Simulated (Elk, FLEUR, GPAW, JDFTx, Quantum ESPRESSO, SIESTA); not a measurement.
## BP: 6 runs at one level of theory

```
P B
1.0
     0.00000    2.26900    2.26900
     2.26900    0.00000    2.26900
     2.26900    2.26900    0.00000
P B
1 1
Direct
  0.75000 0.75000 0.75000
  0.00000 0.00000 0.00000
```

Alike in all runs: task equation of state; functional LDA; k mesh 10 × 10 × 10; occupations fermi-dirac, width 0.05 eV; no spin polarisation; no spin-orbit coupling. LDA stands for any of its common fits.

```tsv
program and potentials	plane-wave cutoff (eV)	notes	equilibrium volume (Å³/atom)	bulk modulus (GPa)
FLEUR, all-electron, FLAPW	-	-	?	?
SIESTA, files PseudoDojo sr-lda-0.4.1-standard, DZP (energy shift 0.003 Ry)	-	atomic basis	11.53	169.0
Quantum ESPRESSO, PseudoDojo 0.4.1 SR LDA standard	1034	-	11.29	174.7
Elk, all-electron APW+lo, large basis	-	-	11.32	175.8
JDFTx, PseudoDojo-SR-LDA-0.4.1-standard	1034	-	11.29	174.7
GPAW, the program's PAW data sets (release 1.2.1) made for this functional	800	-	11.34	176.0
```

Problem. Estimate from the other rows what the run with FLEUR, all-electron, FLAPW gave.

Solution. Equilibrium volume 11.31 Å³/atom; bulk modulus 175.9 GPa. The other rows, which needn't bracket it: equilibrium volume 11.29 to 11.53; bulk modulus 169.0 to 176.0.

Cost (inputs of 2 atoms): LDA equation of state in GPAW, 55 s on one thread. The times give a sense of scale. The hosts were shared, so the times are rough. The version of Quantum ESPRESSO was 7.5.
